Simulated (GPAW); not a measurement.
# Pb (Fm-3m) in GPAW: settings compared

Aim: see how the results for Pb move with the level of theory and the settings. Levels: BLYP, TPSS. Tasks: relaxation of cell and atoms.

Program: GPAW 26.7.0. These are calculated values, not measurements. Logs are shortened: lines on timing, memory, paths and dates and some standing lists are left out, and cuts for length are marked. The log counts tension as positive stress, the text compression.

### 1 The crystal as given

Symmetry: Fm-3m, No. 225, cubic system. Conventional cell: a = 4.950 Å, b = 4.950 Å, c = 4.950 Å, α = 90.00°, β = 90.00°, γ = 90.00°. Pb (site symmetry m-3m) is surrounded by 12 Pb at 3.50 Å.

### 2 Relaxation of cell and atoms, BLYP

run.py reads:

```python
from ase.filters import FrechetCellFilter
from ase.io import read, write
from ase.optimize import BFGS
from gpaw import GPAW, PW, setup_paths

setup_paths.insert(0, '.')

atoms = read('POSCAR')

calc = GPAW(mode=PW(600),
            xc='BLYP',
            kpts={'size': (9, 9, 9), 'gamma': True},
            occupations={'name': 'fermi-dirac', 'width': 0.05},
            nbands=14,
            convergence={'density': 1e-05, 'energy': 1e-05},
            eigensolver='davidson',
            maxiter=150,
            txt='gpaw.txt')
atoms.calc = calc
opt = BFGS(FrechetCellFilter(atoms), trajectory='relax.traj', logfile='-')
done = opt.run(fmax=0.02, steps=60)
calc.write('gs.gpw')
write('result.traj', atoms)
print('Converged:', done)
print('Cell:', atoms.cell.cellpar().round(4))
print('Volume:', round(atoms.get_volume(), 4))
print(atoms.get_scaled_positions().round(5))
```

POSCAR reads:

```
Pb
1.0
    0.0000000000      2.4750200000      2.4750200000
    2.4750200000      0.0000000000      2.4750200000
    2.4750200000      2.4750200000      0.0000000000
Pb
1
Direct
    0.0000000000      0.0000000000      0.0000000000
```

Potentials or basis: PAW data sets generated in the run's folder for this functional, pw.

Run with:

```
gpaw-setup -f BLYP Pb
OMP_NUM_THREADS=1 python run.py
```

gpaw.txt:

```text
__  _  _
 | _ |_)|_||  |
 |__||  | ||/\| - 26.7.0

Input parameters:
  mode=PW(ecut=600.0),
  convergence={'density': 1e-05, 'energy': 1e-05},
  eigensolver=Davidson(niter=2),
  kpts=MonkhorstPack(size=(9, 9, 9), gamma=True),
  maxiter=150,
  nbands=14,
  occupations=Occupations(name='fermi-dirac', width=0.05),
  xc=XC(name='BLYP')

Diagonalizing LCAO Hamiltonian
Converting LCAO to pw mode

       Pb

Atoms  # Å, Bohr magnetons
|   | symbol |        x |        y |        z |    initial magnetic moments |
|---|--------|----------|----------|----------|-----------------------------|
| 0 |     Pb | 0.000000 | 0.000000 | 0.000000 | ( 0.0000,  0.0000,  0.0000) |

Unit cell  # Å
| periodic |        x |        y |        z |  lengths |    angles |
|----------|----------|----------|----------|----------|-----------|
|      yes | 0.000000 | 2.475020 | 2.475020 | 3.500207 | 60.000000 |
|      yes | 2.475020 | 0.000000 | 2.475020 | 3.500207 | 60.000000 |
|      yes | 2.475020 | 2.475020 | 0.000000 | 3.500207 | 60.000000 |

Number of symmetries: 48
Symmetry operations  # r_c * U_cc + t_c -> r_c
|    | kind |            matrix            |
|----|------|------------------------------|
|  0 |  σ   |  1, 0, 0,  1, 0,-1,  1,-1, 0 |
|  1 |  C2  |  1, 0, 0,  1,-1, 0,  1, 0,-1 |
|  2 |  E   |  1, 0, 0,  0, 1, 0,  0, 0, 1 |
|  3 |  σ   |  1, 0, 0,  0, 0, 1,  0, 1, 0 |
|  4 |  C4  |  1, 0,-1,  1, 0, 0,  1,-1, 0 |
|  5 |  S6  |  1, 0,-1,  1,-1, 0,  1, 0, 0 |
|  6 |  σ   |  1, 0,-1,  0, 1,-1,  0, 0,-1 |
|  7 |  C3  |  1, 0,-1,  0, 0,-1,  0, 1,-1 |
|  8 |  S6  |  1,-1, 0,  1, 0, 0,  1, 0,-1 |
[... 147 lines left out ...]
SCF iterations
|iter     | |      energy | eigst |  dens |
|---------|-|-------------|-------|-------|
|iter:   1| |   -3.067432 | -0.21 |       |
|iter:   2| |   -3.070041 | -1.86 | -1.90 |
|iter:   3| |   -3.065890 | -2.27 | -1.92 |
|iter:   4| |   -3.064418 | -3.87 | -2.39 |
|iter:   5| |   -3.064501 | -4.13 | -2.70 |
|iter:   6| |   -3.064504c| -5.07 | -3.82 |
|iter:   7| |   -3.064505c| -5.80 | -4.16 |
|iter:   8| |   -3.064506c| -6.78 | -4.52 |
|iter:   9| |   -3.064506c| -6.97 | -5.19c|
|iter:  10| |   -3.064506c| -8.21c| -5.68c|

Converged in 10 steps
Energy contributions relative to reference atoms: (reference = -567303.352996)

Energy contributions:
  Kinetic:          10.491084
  Coulomb:         -10.295786
  Zero:              0.115953
  External:          0.000000
  Xc:               -3.374072
  Entropy:          -0.003370
  Spinorbit:         0.000000
  ----------------------------
  Free energy:      -3.066191
  Extrapolated:     -3.064506
[... 25 lines left out ...]
Stress tensor  # eV/Ang^3
|         x |         y |         z |
|-----------|-----------|-----------|
[... 270 lines left out ...]
|  0 |  σ   |  1, 0, 0,  1, 0,-1,  1,-1, 0 |
|  1 |  C2  |  1, 0, 0,  1,-1, 0,  1, 0,-1 |
|  2 |  E   |  1, 0, 0,  0, 1, 0,  0, 0, 1 |
|  3 |  σ   |  1, 0, 0,  0, 0, 1,  0, 1, 0 |
|  4 |  C4  |  1, 0,-1,  1, 0, 0,  1,-1, 0 |
|  5 |  S6  |  1, 0,-1,  1,-1, 0,  1, 0, 0 |
|  6 |  σ   |  1, 0,-1,  0, 1,-1,  0, 0,-1 |
|  7 |  C3  |  1, 0,-1,  0, 0,-1,  0, 1,-1 |
|  8 |  S6  |  1,-1, 0,  1, 0, 0,  1, 0,-1 |
[... 147 lines left out ...]
SCF iterations
|iter     | |      energy | eigst |  dens |
|---------|-|-------------|-------|-------|
|iter:   1| |   -3.370525 |       |       |
|iter:   2| |   -3.331845 | -2.27 | -1.37 |
|iter:   3| |   -3.128188 | -1.47 | -1.40 |
|iter:   4| |   -3.124183 | -3.01 | -2.10 |
|iter:   5| |   -3.128774 | -2.64 | -2.33 |
|iter:   6| |   -3.128815 | -3.77 | -3.46 |
|iter:   7| |   -3.128850c| -4.29 | -3.78 |
|iter:   8| |   -3.128848c| -5.82 | -3.82 |
|iter:   9| |   -3.128851c| -6.25 | -4.41 |
|iter:  10| |   -3.128851c| -7.12 | -5.15c|
|iter:  11| |   -3.128851c| -7.75c| -5.63c|

Converged in 11 steps
Energy contributions relative to reference atoms: (reference = -567303.352996)

Energy contributions:
  Kinetic:           6.422636
  Coulomb:          -7.027196
  Zero:              0.103018
  External:          0.000000
  Xc:               -2.625850
  Entropy:          -0.002917
  Spinorbit:         0.000000
  ----------------------------
  Free energy:      -3.130309
  Extrapolated:     -3.128851
[... 25 lines left out ...]
Stress tensor  # eV/Ang^3
|         x |         y |         z |
|-----------|-----------|-----------|
| -0.002124 |  0.000000 |  0.000000 |
|  0.000000 | -0.002124 |  0.000000 |
|  0.000000 |  0.000000 | -0.002124 |

Forces  # eV/Ang
|        x |        y |       z |
|----------|----------|---------|
| -0.00000 | -0.00000 | 0.00000 |  # Pb   0

Interpolating wave functions to new cell

       Pb

Atoms  # Å, Bohr magnetons
|   | symbol |        x |        y |        z |    initial magnetic moments |
|---|--------|----------|----------|----------|-----------------------------|
| 0 |     Pb | 0.000000 | 0.000000 | 0.000000 | ( 0.0000,  0.0000,  0.0000) |

Unit cell  # Å
| periodic |        x |         y |         z |  lengths |    angles |
|----------|----------|-----------|-----------|----------|-----------|
|      yes | 0.000000 |  2.580331 |  2.580331 | 3.649139 | 60.000000 |
|      yes | 2.580331 | -0.000000 |  2.580331 | 3.649139 | 60.000000 |
|      yes | 2.580331 |  2.580331 | -0.000000 | 3.649139 | 60.000000 |

Number of symmetries: 48
Symmetry operations  # r_c * U_cc + t_c -> r_c
|    | kind |            matrix            |
|----|------|------------------------------|
|  0 |  σ   |  1, 0, 0,  1, 0,-1,  1,-1, 0 |
|  1 |  C2  |  1, 0, 0,  1,-1, 0,  1, 0,-1 |
|  2 |  E   |  1, 0, 0,  0, 1, 0,  0, 0, 1 |
|  3 |  σ   |  1, 0, 0,  0, 0, 1,  0, 1, 0 |
|  4 |  C4  |  1, 0,-1,  1, 0, 0,  1,-1, 0 |
|  5 |  S6  |  1, 0,-1,  1,-1, 0,  1, 0, 0 |
|  6 |  σ   |  1, 0,-1,  0, 1,-1,  0, 0,-1 |
|  7 |  C3  |  1, 0,-1,  0, 0,-1,  0, 1,-1 |
|  8 |  S6  |  1,-1, 0,  1, 0, 0,  1, 0,-1 |
[... 147 lines left out ...]
SCF iterations
|iter     | |      energy | eigst |  dens |
|---------|-|-------------|-------|-------|
|iter:   1| |   -3.133177 |       |       |
|iter:   2| |   -3.132526 | -4.08 | -2.27 |
|iter:   3| |   -3.129240 | -3.20 | -2.29 |
|iter:   4| |   -3.129135 | -4.76 | -2.95 |
|iter:   5| |   -3.129215c| -4.38 | -3.23 |
|iter:   6| |   -3.129216c| -5.53 | -4.26 |
|iter:   7| |   -3.129217c| -6.06 | -4.66 |
|iter:   8| |   -3.129217c| -7.66c| -4.70 |
|iter:   9| |   -3.129217c| -7.96c| -5.30c|

Converged in 9 steps
Energy contributions relative to reference atoms: (reference = -567303.352996)

Energy contributions:
  Kinetic:           6.156576
  Coulomb:          -6.812642
  Zero:              0.101657
  External:          0.000000
  Xc:               -2.573358
  Entropy:          -0.002901
  Spinorbit:         0.000000
  ----------------------------
  Free energy:      -3.130668
  Extrapolated:     -3.129217
[... 25 lines left out ...]
Stress tensor  # eV/Ang^3
|         x |         y |         z |
|-----------|-----------|-----------|
| -0.000191 | -0.000000 | -0.000000 |
| -0.000000 | -0.000191 |  0.000000 |
| -0.000000 |  0.000000 | -0.000191 |

Forces  # eV/Ang
|       x |       y |       z |
|---------|---------|---------|
| 0.00000 | 0.00000 | 0.00000 |  # Pb   0

# Writing to gs.gpw (mode='')
```

stdout:

```text
Step          Energy          fmax
BFGS:    0       -3.066191        1.065499
BFGS:    1       -3.105411        0.646532
BFGS:    2       -3.130309        0.072328
BFGS:    3       -3.130668        0.006578
Converged: True
Cell: [ 3.6491  3.6491  3.6491 60.     60.     60.    ]
Volume: 34.3602
[[0. 0. 0.]]
```

It took 35 s on 1 thread of Arm Neoverse V2, shared host; peak memory 0.17 GiB.

Results:

```
Free energy                            : -3.1307 eV
Relaxed volume                         : 34.36 Å³/atom
Relaxed cell                           : a = 3.649 Å, b = 3.649 Å, c = 3.649 Å, α = 60.00°, β = 60.00°, γ = 60.00°
Space group after relaxing (to 0.05 Å) : Fm-3m (No. 225)
Energy gained by relaxing              : 64.7 meV/atom
Ionic steps                            : 4
Pressure after relaxing                : 0.0 GPa
Band gap on the k mesh                 : none (metal or under the smearing width)
```

Step by step:
| step | energy change (eV) | largest force (eV/Å) | pressure (GPa) | volume (Å³) |
| --- | --- | --- | --- | --- |
| 1 | 0.0000 | 0.0000 | 5.63 | 30.32 |
| 2 | -0.0392 | 0.0000 | 3.26 | 31.74 |
| 3 | -0.0643 | 0.0000 | 0.34 | 34.06 |
| 4 | -0.0647 | 0.0000 | 0.03 | 34.36 |

Final structure:
```
Pb
1.0
     0.00000    2.58033    2.58033
     2.58033    0.00000    2.58033
     2.58033    2.58033    0.00000
Pb
1
Direct
  0.00000 0.00000 0.00000
```

Caveat: the real-space grid changes only in steps as the cell moves. Spin-orbit coupling is left out, which matters for the levels of Pb.

### 3 Relaxation of cell and atoms, TPSS

Edit run.py of step 2 so:

```diff
@@ -3,5 +3,3 @@
 from ase.optimize import BFGS
-from gpaw import GPAW, PW, setup_paths
-
-setup_paths.insert(0, '.')
+from gpaw import GPAW, PW
 
@@ -10,3 +8,3 @@
 calc = GPAW(mode=PW(600),
-            xc='BLYP',
+            xc='MGGA_X_TPSS+MGGA_C_TPSS',
             kpts={'size': (9, 9, 9), 'gamma': True},
```

POSCAR is that of step 2.

Potentials or basis: GPAW PAW data sets (gpaw-data 1.2.1), pw.

Run with:

```
OMP_NUM_THREADS=1 python run.py
```

Wall time 73 s (1 thread of Arm Neoverse V2, shared host); peak memory 0.48 GiB.

The run converged. Its results:

- Free energy: 10.5982 eV
- Relaxed volume: 30.61 Å³/atom
- Relaxed cell: a = 3.511 Å, b = 3.511 Å, c = 3.511 Å, α = 60.00°, β = 60.00°, γ = 60.00°
- Space group after relaxing (to 0.05 Å): Fm-3m (No. 225)
- Energy gained by relaxing: 0.4 meV/atom
- Ionic steps: 3
- Pressure after relaxing: 0.0 GPa
- Band gap on the k mesh: none (metal or under the smearing width)

Step by step:
```csv
step,energy change (eV),largest force (eV/Å),pressure (GPa),volume (Å³)
1,0.0000,0.0000,0.46,30.32
2,-0.0003,0.0000,0.28,30.44
3,-0.0004,0.0000,0.00,30.61
```

Final structure:
```
CELL_PARAMETERS angstrom
0.00000 2.48286 2.48286
2.48286 0.00000 2.48286
2.48286 2.48286 0.00000
ATOMIC_POSITIONS crystal
Pb 0.00000 0.00000 0.00000
```

Levels at points of the mesh, in eV from the Fermi level:
```
           k point  band 4  band 5  band 6  band 7  band 8  band 9  band 10
(0.00, 0.00, 0.00)  -16.88  -16.88  -11.55    7.50    7.50    7.50     9.93
```

Caveat: the real-space grid changes only in steps as the cell moves; the PAW data sets were made with another functional, which shifts forces and pressure a little.

### 4 How close it comes

Step 2. The cell as given is a measured one (30.32 Å³/atom); BLYP puts the equilibrium volume +13.3 % from it, thermal expansion not counted.

Step 3. The cell as given is a measured one (30.32 Å³/atom); TPSS puts the equilibrium volume +1.0 % from it, thermal expansion not counted.
